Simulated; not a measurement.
Cu2Sb (Cuprostibite):

```
Sb Cu
1.0
     4.00060    0.00000    0.00000
     0.00000    4.00060    0.00000
     0.00000    0.00000    6.10430
Sb Cu
2 4
Cartesian
  0.0000 2.0003 1.8313
  2.0003 0.0000 4.2730
  0.0000 2.0003 4.4561
  2.0003 0.0000 1.6482
  2.0003 2.0003 0.0000
  0.0000 0.0000 0.0000
```

```yaml
Program: an electronic-structure code
Task: single point
Functional: PBEsol
Potentials_or_basis: built-in PAW
Cutoff: "420 eV (not typed: the program's choice for these potentials)"
k_mesh: 7 × 7 × 5
Occupations: fermi-dirac, width 0.05 eV
Spin: no spin polarisation
```

On this cell: pressure -3.3 GPa; largest force 0.214 eV/Å; band gap on the k mesh none (metal or under the smearing width).

The same run follows on a disturbed copy (atoms moved at random, drawn with an rms of 0.05 Å):

```xyz
6
Lattice="4.0006 0.0000 0.0000 0.0000 4.0006 0.0000 0.0000 0.0000 6.1043" Properties=species:S:1:pos:R:3 pbc="T T T"
Sb    0.0275    1.9605    1.8369
Sb    2.0073   -0.0200    4.2613
Cu   -0.0200    1.9930    4.4655
Cu    1.9617    0.0057    1.6328
Cu    1.9476    2.0236    0.0178
Cu   -0.0112    0.0532   -0.0230
```

Problem. What changes?

Solution. The energy (extrapolated to zero smearing) moves by +4.6 meV/atom; pressure -3.1 GPa; largest force 0.404 eV/Å; band gap on the k mesh none (metal or under the smearing width).

Forces in eV/Å, atoms in the order of the input:
```
Sb  -0.296  0.265 -0.072
Sb  -0.068  0.090  0.130
Cu  -0.013  0.078  0.157
Cu   0.151 -0.062 -0.171
Cu   0.246 -0.084 -0.119
Cu  -0.019 -0.286  0.075
```

Stress tensor (GPa, compression positive):
```
-3.29 -0.04 -0.12
-0.04 -3.14  0.06
-0.12  0.06 -2.93
```

Caveats: the PAW data sets come from PBE, with cores solved anew for the run's functional, which leaves a small shift of forces and pressure.

Time and hardware: of two timed runs behind this (PBEsol single point; inputs of 6 atoms), the shorter took 9.5 s of wall time and the longer 43 s, on one thread of Intel Xeon at 2.3 GHz. Launch command: `dft run input.yaml --threads 1 --pin off --max-ram 3584MiB --backend cpu --events-out ev --progress --plain --runs-dir out`. The hosts were shared, and the program was a development build.
